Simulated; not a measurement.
Independent-particle absorption of Li3Sb (Fm-3m, a = 6.550 Å, b = 6.550 Å, c = 6.550 Å, α = 90.00°, β = 90.00°, γ = 90.00°), no local fields or excitons, 0.1 eV broadening. Method: DFT PBE, scalar-relativistic, plane waves, PAW.

Plane waves to 420 eV, a k mesh through Γ of 8×8×8 on the computed 4-atom cell and Gaussian smearing (0.02 eV); no spin polarisation. The spectrum is summed on a 12×12×12 mesh.

```yaml
crystal:
  lattice:
    - [0.00000, 3.27502, 3.27502]
    - [3.27502, 0.00000, 3.27502]
    - [3.27502, 3.27502, 0.00000]
  atoms:
    - { symbol: Li, position: [0.25000, 0.25000, 0.25000] }
    - { symbol: Li, position: [0.75000, 0.75000, 0.75000] }
    - { symbol: Li, position: [0.50000, 0.50000, 0.50000] }
    - { symbol: Sb, position: [0.00000, 0.00000, 0.00000] }
```

(photon energy (eV), ε2,zz): (0.0, 0.00), (0.4, 0.00), (0.8, 0.00), (1.2, 0.00), (1.6, 0.00), (2.0, 0.00), (2.4, 0.73), (2.8, 16.55), (3.2, 51.96), (3.6, 23.55), (4.0, 12.21), (4.4, 8.20), (4.8, 6.23), (5.2, 6.03), (5.6, 4.35), (6.0, 3.14), (6.4, 2.40), (6.8, 1.82), (7.2, 1.42), (7.6, 1.19), (8.0, 0.98), (8.4, 0.83), (8.8, 0.69), (9.2, 0.61), (9.6, 0.56), (10.0, 0.50), (10.4, 0.46), (10.8, 0.41), (11.2, 0.38), (11.6, 0.38), (12.0, 0.49), (12.4, 0.41), (12.8, 0.41), (13.2, 0.34), (13.6, 0.31), (14.0, 0.27)

The strongest peak lies near 3.2 eV. ε∞ (xx, yy, zz) = 11.1, 11.1, 11.1.

Cost: 1 run of about 0.52 core-minutes, on Arm Neoverse V1 (shared hosts).